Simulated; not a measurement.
# Na2Te: element swaps in one structure, part 3 of 3

The structure type of Na2Te is kept and its elements are changed: Na → K, Te → Se; Na → Cu. Wanted are volume, gap and formation energy of each.

DFT r2SCAN, scalar-relativistic, plane waves, PAW. Earlier steps stand in the parts before.

## Step 9: Relaxing cell and atoms (Cu2Te)

The COD entry's cell or inner coordinates are ideal or old and differ from later refinements, so a difference from it is no clean test against experiment.

Input file input.yaml:

```yaml
crystal:
  lattice:
    - [0.0, 3.0626954885, 3.0626954885]
    - [3.0626954885, 0.0, 3.0626954885]
    - [3.0626954885, 3.0626954885, 0.0]
  atoms:
    - { symbol: Cu, position: [0.25, 0.25, 0.25] }
    - { symbol: Cu, position: [0.75, 0.75, 0.75] }
    - { symbol: Te, position: [0.0, 0.0, 0.0] }
basis:
  ecutwfc: 500
kpoints:
  mp_grid: { grid: [10, 10, 10] }
hamiltonian:
  xc: r2scan
scf:
  occupations: { method: gaussian, width: 0.01 }
output:
  forces: true
  stress: true
  eigenvalues: true
relax:
  adjacent_minimum: "off"
  f_tol: 0.01
  max_steps: 60
  cell: { stress_tol: 0.1 }
```

Launch:

```sh
$ dft run input.yaml --threads 1 --pin off --max-ram 2560MiB --backend cpu --events-out ev --progress --plain --runs-dir out
```

Log, cut to the lines that bear on the results:

```text
Warning: RAYON_NUM_THREADS=1 ignored (pool sized by the plan → 1); use --threads N
[...]
Pseudopotentials: kind: paw
Pseudopotential: Cu, paw, valence charge 19, recommended cutoff 500 eV (meta_gga), Cu.paw
Pseudopotential: Te, paw, valence charge 16, recommended cutoff 500 eV (meta_gga), Te.paw
Functional definition: r2SCAN
[...]
Crystal: 3 atoms, lattice volume = 57.457 Å³
[...]
  cell:  # Å, volume = 57.1706 Å³
    - [4.4584505287836414e-35, 3.057601633418076, 3.057601633418076]
    - [3.057601633418076, 4.139989776727667e-35, 3.057601633418076]
    - [3.057601633418076, 3.057601633418076, 9.553822561679232e-36]
  atoms:
    - { symbol: Cu, position: [0.25, 0.25, 0.25] }
    - { symbol: Cu, position: [0.7499999999999999, 0.7499999999999999, 0.7499999999999999] }
    - { symbol: Te, position: [5.065614822424877e-35, -7.511084047043783e-35, -2.2707928514318412e-35] }
```

It took 34 s on 1 thread of Arm Neoverse V2, shared host; peak memory 0.54 GiB.

The steps of the relaxation:

| step | energy from step 1 (eV/cell) | largest force component (eV/Å) | pressure (GPa) | volume (Å³) |
| --- | --- | --- | --- | --- |
| 1 | 0.0000 | 0.0000 | -0.34 | 57.46 |
| 2 | -0.0004 | 0.0000 | 0.05 | 57.17 |
| 3 | -0.0003 | 0.0000 | 0.05 | 57.17 |

Step 1 is the start. Step 3 repeats the geometry before it on a plane-wave basis chosen anew for that cell, so its energy need not be comparable with the rows above.

Lengths and angles in the start's conventional setting:

|  | before | after | change |
| --- | --- | --- | --- |
| a (Å) | 6.125 | 6.115 | -0.2 % |
| b (Å) | 6.125 | 6.115 | -0.2 % |
| c (Å) | 6.125 | 6.115 | -0.2 % |
| volume (Å³/atom) | 19.15 | 19.06 | -0.5 % |
| shortest distance (Å) | 2.652 | 2.648 | -0.2 % |
| space group (0.01 Å) | Fm-3m | Fm-3m | same |

Forces and stress were held to the start's 48 operations: a distortion of lower symmetry was not tested.

## Step 10: Seeking the band edges (Cu2Te)

Input file input.yaml:

```yaml
crystal:
  lattice:
    - [0.0, 3.0576016334, 3.0576016334]
    - [3.0576016334, 0.0, 3.0576016334]
    - [3.0576016334, 3.0576016334, 0.0]
  atoms:
    - { symbol: Cu, position: [0.25, 0.25, 0.25] }
    - { symbol: Cu, position: [0.75, 0.75, 0.75] }
    - { symbol: Te, position: [0.0, 0.0, 0.0] }
basis:
  ecutwfc: 500
kpoints:
  mp_grid: { grid: [10, 10, 10] }
  band_path: { path: [VBM, CBM], npoints: 2 }
hamiltonian:
  xc: r2scan
scf:
  occupations: { method: gaussian, width: 0.01 }
output:
  forces: true
  stress: true
  eigenvalues: true
checkpoint:
  read: start.run
  write: ck
  compress: false
  write_wavefunctions: false
  write_every: 100000
```

Launch:

```sh
$ dft run input.yaml --threads 1 --pin off --max-ram 2560MiB --backend cpu --events-out ev --progress --plain --runs-dir out
```

Log, cut to the lines that bear on the results:

```text
[...]
SCF converged after 2 iterations
Free energy (F): -20257.018165 eV
[...]
E sigma→0 (E₀):  -20257.018165 eV
Fermi energy:    13.014166 eV
[...]
--- Forces (eV/Å), atoms counted from 1 ---
  atom   1  Cu    -0.00000000    -0.00000000     0.00000000
  atom   2  Cu    -0.00000000     0.00000000     0.00000000
  atom   3  Te    -0.00000000     0.00000000     0.00000000
[...]
--- Stress (GPa, compression-positive) ---
        0.049617      -0.000000       0.000000
       -0.000000       0.049617      -0.000000
        0.000000       0.000000       0.049617
  P = ⅓ Tr σ = 0.0496 GPa (0.496 kbar)
--- Band table (eV; the first three rows and the last of 47) ---
[...]
```

It took 16 s on 1 thread of Arm Neoverse V2, shared host; peak memory 0.52 GiB.

The edges found: valence top at (0.000, 0.000, 0.000), conduction bottom at (0.000, 0.000, 0.000), gap 0.280 eV.

## Step 11: Side by side

Lengths are those of the vectors of the cell that was run:

```tsv
swap	formula	volume (Å³/atom)	a (Å)	b (Å)	c (Å)	gap (eV)	space group	ΔH_f (eV/atom)
none	Na2Te	32.13	5.147	5.147	5.147	2.67 d	Fm-3m (225)	-1.128
Na → Li, Te → O	Li2O	7.97	3.234	3.234	3.234	5.77 i	Fm-3m (225)	-1.982
Na → Rb	Rb2Te	52.02	6.043	6.043	6.043	2.30 i	Fm-3m (225)	-1.207
Na → K, Te → Se	K2Se	37.58	5.423	5.423	5.423	2.55 i	Fm-3m (225)	-1.299
Na → Cu	Cu2Te	19.06	4.324	4.324	4.324	0.28 d	Fm-3m (225)	0.093
```

Lengths are those of the computed cell. Gaps are Kohn-Sham gaps over the whole zone (d direct, i indirect). Formation energies count from the elements' standard states in the same functional (gases as molecules), at zero temperature and without zero-point motion. Rows of earlier swaps come from the sessions before.

## Step 12: What came out

This closing draws on all 3 parts.

| quantity | value |
| --- | --- |
| Na → K, Te → Se (K2Se) | 37.58 Å³/atom, gap 2.55 eV, ΔH_f -1.30 eV/atom |
| Na → Cu (Cu2Te) | 19.06 Å³/atom, gap 0.28 eV, ΔH_f +0.09 eV/atom |

In words: Per atom and against the relaxed parent, Rb2Te is the largest of the new crystals (+61.9 %) and Li2O the smallest (-75.2 %). All keep a gap; it moves most in Li2O, from 2.67 to 5.77 eV. Li2O has the lowest formation energy in this structure (-1.98 eV/atom). Cu2Te lies above the elements, so it would not form from them in this structure. A negative value alone does not show stability: other structures and competing compounds were not computed. These runs have no spin-orbit coupling; with Te it would split and shift bands.
